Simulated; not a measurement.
# GaN: Sn on a Ga site

Level of theory: PBEsol, collinear spin where a state has unpaired electrons to hold, scalar-relativistic; plane waves to 420 eV (PAW set soft_2), k-mesh 2×2×2 shifted by half a step.

The relaxed host crystal (Kohn–Sham gap 1.88 eV over the whole zone):

```xyz
4
Lattice="3.1828 0.0000 0.0000 -1.5914 2.7564 0.0000 0.0000 0.0000 5.1852" Properties=species:S:1:pos:R:3 pbc="T T T"
Ga    1.5914    0.9188    2.5883
Ga    0.0000    1.8376    5.1809
N     1.5914    0.9188    4.5413
N     0.0000    1.8376    1.9487
```

Supercell of 36 atoms, rows of the matrix [[2,1,-1],[-1,-2,-1],[-1,1,-1]] times the cell vectors; Sn on a Ga site at (0.667, 0.333, 0.499) in fractions of the cell above. Atoms are relaxed at the host's cell; charged cells sit in a uniform background.

The defect was relaxed in the charges +1, 0. Distances from the Sn atom (Å), by shell of the perfect crystal:

| shell | perfect crystal | state A | state B |
| --- | --- | --- | --- |
| 4 N | 1.95 | 2.04 | 2.08 |
| 12 Ga | 3.18 | 3.22 | 3.22 (3.21 to 3.23) |
| 1 N | 3.23 | 3.20 | 3.23 |

| state | moment of the cell (μB) | moment on Sn (μB) | gap of the cell on the mesh (eV) | carriers |
| --- | --- | --- | --- | --- |
| A | 0.00 | 0.00 | 3.03 | none in the bands |
| B | 0.50 | 0.02 | 0.00 | in a band of the host or near its edge |

On this mesh the host's own supercell has a gap of 3.24 eV.

Task: Which state has which charge?

Result: A has charge +1; B has charge 0.

At charge 0 a carrier lies in a band of the host or at its edge (levels aligned by the semicore states), so it isn't shown to be bound to the defect (semilocal functionals spread carriers too far and can miss a bound one), and no level is taken from that state.

No formation energy is given, since the neutral cell holds a carrier in a band.

Relaxed cell at charge +1:

```
GaN Sn_Ga charge 1
1.0
     4.7742    2.7564   -5.1852
     0.0000   -5.5128   -5.1852
    -4.7742    2.7564   -5.1852
Sn Ga N
1 17 18
Direct
  0.0567 0.3900 0.0567
  0.0559 0.0512 0.3924
  0.3924 0.3893 0.7179
  0.7179 0.3893 0.3924
  0.3924 0.0512 0.0559
  0.0559 0.7257 0.7179
  0.3891 0.7224 0.3891
  0.7216 0.0549 0.7216
  0.7179 0.7257 0.0559
  0.7742 0.1076 0.1135
  0.7771 0.7780 0.4447
  0.1135 0.1076 0.7742
  0.4447 0.1105 0.4447
  0.1132 0.7837 0.1132
  0.7742 0.4468 0.7742
  0.1132 0.4465 0.4503
  0.4447 0.7780 0.7771
  0.4503 0.4465 0.1132
  0.9248 0.2581 0.9248
  0.9295 0.9312 0.2644
  0.2644 0.2629 0.5979
  0.5979 0.2629 0.2644
  0.2644 0.9312 0.9295
  0.9295 0.5977 0.5979
  0.2625 0.5959 0.2625
  0.5965 0.9298 0.5965
  0.5979 0.5977 0.9295
  0.9829 0.3162 0.3327
  0.9847 0.9858 0.6525
  0.3327 0.3162 0.9829
  0.6525 0.3180 0.6525
  0.3186 0.9858 0.3186
  0.9829 0.6660 0.9829
  0.3186 0.6519 0.6525
  0.6525 0.9858 0.9847
  0.6525 0.6519 0.3186
```

Caveats: semilocal functionals make gaps too small, which shifts levels too; small supercell, so energies and levels can be off by tenths of an eV; the atoms kept the symmetry of the start, so a distorted state could lie lower.

Tin has one valence electron more than the gallium it replaces. At charge +1 that electron is gone and the remaining ones fill the Sn–N bonds, leaving a closed-shell, tetravalent Sn. In the neutral cell the extra electron enters the conduction band, and the moment on Sn of only 0.02 μB gives no sign of a spin localised there. This is the pattern expected of a shallow donor, as Sn is known to be in GaN, though the neutral cell alone can't establish a binding energy.

The four Sn–N bonds lengthen from the host's 1.95 Å to 2.04 Å at charge +1 because Sn is larger than Ga, while the Ga shell moves out much less, so the strain is taken up mostly by the nearest bonds. The further stretch to 2.08 Å in the neutral cell probably reflects the cation-s–N antibonding character of the conduction states. Whether Sn could capture a second electron and form a lone pair with a strong distortion remains open, as no negative charge state was computed.

Cost: 6 of the runs behind this needed 1.6 to 57 s of wall time each (median 9.8 s), on 8 threads of Arm Neoverse V2. Among them: PBEsol cell relaxation (4 atoms), 3.2 s; PBEsol single point (36 atoms), 3.5 s; PBEsol phonon run, 16 s; PBEsol relaxation (2 runs, 36 atoms), 21 to 57 s each. Launch command: `dft run input.yaml --threads 8 --pin off --max-ram 16384MiB --backend cpu --events-out ev --progress --plain --runs-dir out`. The times give a sense of scale, and aren't a controlled comparison. The machines were shared, and the program was a development build.
